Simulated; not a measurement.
SrHfO3: Quadrupolar parameters

The cell is a Materials Project structure (computed, not necessarily an observed phase), atoms as given.

```
Sr Hf O
1.0
     4.05570   -4.10025    0.00000
     4.05570    4.10025    0.00000
     0.00000    0.00000    8.15933
Sr Hf O
4 4 12
Direct
  0.99051 0.00949 0.75000
  0.00949 0.99051 0.25000
  0.49338 0.50662 0.75000
  0.50662 0.49338 0.25000
  0.50000 0.00000 0.00000
  0.50000 0.00000 0.50000
  0.00000 0.50000 0.00000
  0.00000 0.50000 0.50000
  0.96052 0.45364 0.75000
  0.03948 0.54636 0.25000
  0.45364 0.96052 0.25000
  0.54636 0.03948 0.75000
  0.21901 0.78099 0.54185
  0.78099 0.21901 0.04185
  0.78099 0.21901 0.45815
  0.21901 0.78099 0.95815
  0.28302 0.28302 0.00000
  0.71698 0.71698 0.50000
  0.71698 0.71698 0.00000
  0.28302 0.28302 0.50000
```

Sites (sets of like atoms) are named by element and the number of their first atom in this list.

The numbers come from a DFT calculation (r2SCAN, plane waves and PAW, scalar-relativistic, 500 eV cutoff, Γ-centred 4×4×3 k-points, Fermi–Dirac smearing 0.02 eV).

Conventions: |V_zz| ≥ |V_yy| ≥ |V_xx|, η = (V_xx − V_yy)/V_zz, C_Q = eQV_zz/h.

Sr-87: I = 9/2, Q = 305.0 mb; ¹⁷⁷Hf: I = 7/2, Q = 3365 mb; O-17: I = 5/2, Q = -25.58 mb. Q values from Pyykkö, Mol. Phys. 116, 1328 (2018).

**Question.** Which values are expected at the nuclei?

**Answer.** 

```
site  atoms (order as listed)                                           first shell  V_zz (10²¹ V/m²)     η  C_Q (MHz)
 Sr1                     1, 2           4 O at 2.53–2.57 Å; also 8 O at 2.94–3.21 Å             -8.29  0.53      -61.2
 Sr3                     3, 4                                   12 O at 2.69–3.35 Å              1.88  0.96       13.8
  Hf               5, 6, 7, 8                                         6 O at 2.07 Å             -1.53  0.10       -125
  O9            9, 10, 11, 12  2 Hf at 2.07 Å, angle 161°; also 4 Sr at 2.57–3.21 Å              0.77  0.65     -0.474
 O13           13, 14, 15, 16  2 Hf at 2.07 Å, angle 156°; also 3 Sr at 2.53–2.94 Å              1.07  0.17     -0.660
 O17           17, 18, 19, 20  2 Hf at 2.07 Å, angle 165°; also 4 Sr at 2.69–3.07 Å             -0.94  0.31      0.582
```

At O13 V_zz stands upright on the plane of its two bonds (within 4°). At O17 V_zz points along the line of its two bonds (within 8°).

Without spin–orbit coupling the gradients at and beside Hf can be off by some per cent, at some sites by more. Where η is near 1 the sign of V_zz means little.

The run behind this (20 atoms in its input) took 2 min of wall time on one thread of Arm Neoverse V2. Launch command: `dft run input.yaml --threads 1 --pin off --max-ram 3072MiB --backend cpu --events-out ev --progress --plain --runs-dir out`. The host was shared with other jobs. The program was a development build.
